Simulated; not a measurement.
# TiSi: two-dimensional strain map

These are results of DFT PBE, scalar-relativistic, plane waves, PAW, not measurements. The runs took a 420 eV cutoff, a Γ-centred 18×18×12 mesh and Gaussian smearing (0.15 eV). No spin polarisation. Energies are free energies at this smearing, counted from the undisturbed cell; pressure is positive in compression.

Zero of the scan (as given, not relaxed at this level; it stands at 0.1 GPa, and it needn't be the usual structure):

```
Ti Si
1.0
     1.81618   -2.11762    0.00000
     1.81618    2.11762    0.00000
     0.00000    0.00000    3.80393
Ti Si
1 1
Direct
  0.50000 0.50000 0.00000
  0.00000 0.00000 0.50000
```

The cell is strained by p along both x and y and by q along z, fractional coordinates fixed. Points are written (p, q).

Energy above the undisturbed cell in meV/atom (a dash: not computed):

```csv
p \ q,-0.030,-0.015,0.000,0.015,0.030
-0.030,55.8,36.6,23.7,16.7,15.1
-0.015,27.3,13.4,5.5,3.1,5.9
0.000,12.0,3.3,0.0,2.0,8.8
0.015,8.4,4.5,5.7,11.7,22.3
0.030,15.3,15.9,21.3,31.2,45.3
```

Pressure in GPa:

```csv
p \ q,-0.030,-0.015,0.000,0.015,0.030
-0.030,15.1,11.8,8.8,6.1,3.6
-0.015,9.7,6.8,4.1,1.7,-0.6
0.000,5.1,2.5,0.1,-2.2,-4.2
0.015,1.1,-1.3,-3.5,-5.5,-7.3
0.030,-2.4,-4.6,-6.5,-8.3,-10.0
```

Cost: 25 runs of about 5.6 core-minutes in all, on Arm Neoverse V1 (shared hosts).